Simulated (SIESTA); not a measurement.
# GeS2 under changes of volume

One of the cells (23.067 Å³/atom); the others are scaled copies at fixed shape and fractional positions:

```xyz
6
Lattice="3.4873 0.0000 0.0000 0.0000 3.4873 0.0000 0.0000 0.0000 11.3804" Properties=species:S:1:pos:R:3 pbc="T T T"
Ge    1.7437    1.7437    0.0000
Ge    0.0000    0.0000    5.6902
S     1.7437    0.0000    1.4050
S     1.7437    0.0000    7.0952
S     0.0000    1.7437    4.2852
S     0.0000    1.7437    9.9754
```

Measurements of this composition are mostly on another form, of space group No. 14.

| Quantity | Value |
| --- | --- |
| Program | SIESTA 5.4.2 |
| Functional | LDA |
| Potentials or basis | PseudoDojo 0.4 standard (LDA files) |
| Basis | DZP (energy shift 0.003 Ry; two zetas on semicore shells) |
| Grid cutoff | 800 Ry |
| Energy shift | 0.003 Ry |
| k mesh | 6 × 6 × 2 |
| Occupations | fermi-dirac, width 0.05 eV |
| Spin | no spin polarisation |

| volume (Å³/atom) | energy over the lowest point (meV/atom) | pressure (GPa) | gap on the mesh (eV) | largest force (eV/Å) |
| --- | --- | --- | --- | --- |
| 21.683 | 14.66 | 4.4 | 1.26 | 1.229 |
| 22.145 | 4.84 | 2.5 | 1.16 | 0.960 |
| 22.606 | ? | ? | ? | ? |
| 23.067 | 0.00 | -0.7 | 0.97 | 0.483 |
| 23.529 | 3.93 | -2.0 | 0.87 | 0.273 |
| 23.990 | 11.48 | -3.2 | 0.79 | 0.078 |
| 24.451 | 22.26 | -4.3 | 0.70 | 0.103 |

Question: What does the run at 22.606 Å³/atom give?

Answer: Energy over the lowest point 0.13 meV/atom; pressure 0.8 GPa; gap on the mesh 1.06 eV; largest force 0.712 eV/Å.

Worked out: A Birch-Murnaghan fit of order 3 (a polynomial in V^(-2/3)) to the other rows has its minimum at 22.85 Å³/atom with B0 = V·E''(V) = 74 GPa and B' = 4.6 at fixed shape and positions, which overstates the stiffness. It gives 0.15 meV/atom at 22.606 Å³/atom, against the run's 0.13, and -dE/dV = 0.8 GPa, against 0.8. A straight line through the other rows of the gap, of slope -4.66 eV per unit of ln V, gives 1.06 eV, against the run's 1.06.

Energies are extrapolated to zero smearing.

Caveats: the basis of atomic orbitals isn't converged, which shifts pressures, moduli and gaps; forces of over 1 eV/Å show positions far from the minimum, so gaps and moduli don't describe the material at rest (some runs).

A mesh can miss the band edges. Spin-orbit coupling on Ge is left out.

Time and hardware: 7 timed runs behind this (LDA single point; inputs of 6 atoms) took 75 to 82 s of wall time each (median 80 s), on one thread of Arm Neoverse V1. Launch command of the longest: `siesta GeS2.fdf > GeS2.out 2>&1`. The hosts were shared, so the times are rough.
